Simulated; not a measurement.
**AuTe2**

Computed with an electronic-structure code (plane waves, PAW, 500 eV cutoff): r²SCAN, scalar-relativistic, no spin polarisation, Γ-centred 10×10×8 mesh, 0.05 eV Gaussian smearing. The datasets are the program's generated set soft_2.

```
Te Au
1.0
     3.62566   -2.10005    0.00897
     3.62566    2.10005    0.00897
     0.00915    0.00000    5.17440
Te Au
2 1
Direct
  0.67371 0.67371 0.71147
  0.32629 0.32629 0.28853
  0.00000 0.00000 0.00000
```

The chain of runs began from a cell as deposited in COD, expanded in volume. The relaxation kept the space group but changed the cell's proportions, one axis by 4 % at equal volume, so the results may not describe the measured structure. At a tolerance of 0.15 Å the relaxed cell reads as P-3m1. The database's entry of this formula in the relaxed cell's space group, C2/m, has axes of 4.415 × 5.070 × 7.195 Å and 26.84 Å³/atom (1988), the relaxed one 4.200 × 5.174 × 7.251 Å and 26.27.

Question: Which orbitals carry the states at the Fermi level, and how many states are there?

Answer: Within 0.1 eV of it: Te 5p 80 %, Au 5d 14 % (shares among the projected shells). The density of states at the Fermi level is about 1.3 states/eV per cell, averaged over 0.3 eV.

Density of states (tetrahedra, averaged over 0.5 eV; states/eV per cell of 3 atoms; energy in eV from the Fermi level; projections on Löwdin-orthogonalised atomic orbitals, summed over sites):

```tsv
E	total	Te 5p	Au 5d	Au 6s	Te 5s
-5.60	4.8	1.5	3.2	0.1	0.1
-5.10	4.3	0.8	3.2	0.1	0.1
-4.60	7.2	0.6	6.4	0.2	0.1
-4.10	2.7	0.7	1.6	0.2	0.1
-3.60	1.8	1.0	0.6	0.1	0.1
-3.10	1.9	1.4	0.4	0.0	0.1
-2.60	2.1	1.6	0.4	0.0	0.1
-2.10	2.1	1.6	0.3	0.0	0.1
-1.60	1.8	1.5	0.2	0.0	0.1
-1.10	1.4	1.1	0.2	0.0	0.1
-0.60	1.4	1.1	0.2	0.0	0.1
-0.10	1.5	1.1	0.2	0.0	0.0
0.40	1.6	1.2	0.2	0.0	0.0
0.90	1.7	1.3	0.2	0.0	0.0
1.40	1.5	1.2	0.2	0.0	0.0
1.90	1.0	0.8	0.1	0.0	0.0
2.40	0.2	0.1	0.0	0.1	0.0
2.90	0.6	0.2	0.0	0.2	0.0
3.40	1.4	0.6	0.0	0.5	0.0
3.90	1.5	0.6	0.0	0.5	0.0
4.40	0.7	0.2	0.0	0.2	0.0
4.90	1.7	0.1	0.0	0.1	0.0
```

The calculation's cell holds 51 valence electrons, an odd number. Without magnetic order each band takes two, so one stays part-filled and the crystal must be a metal.

These numbers lack spin–orbit coupling. Spin polarisation wasn't tried.

A run of the r2SCAN single point behind this (3 atoms in its input) took 2.1 min (wall time) on 4 threads of Arm Neoverse N1, with a peak memory of 1.8 GiB. Command: `dft run input.yaml --threads 4 --pin off --max-ram 7168MiB --backend cpu --events-out ev --progress --plain --runs-dir out`. The host was shared with other jobs. The program was a development build.
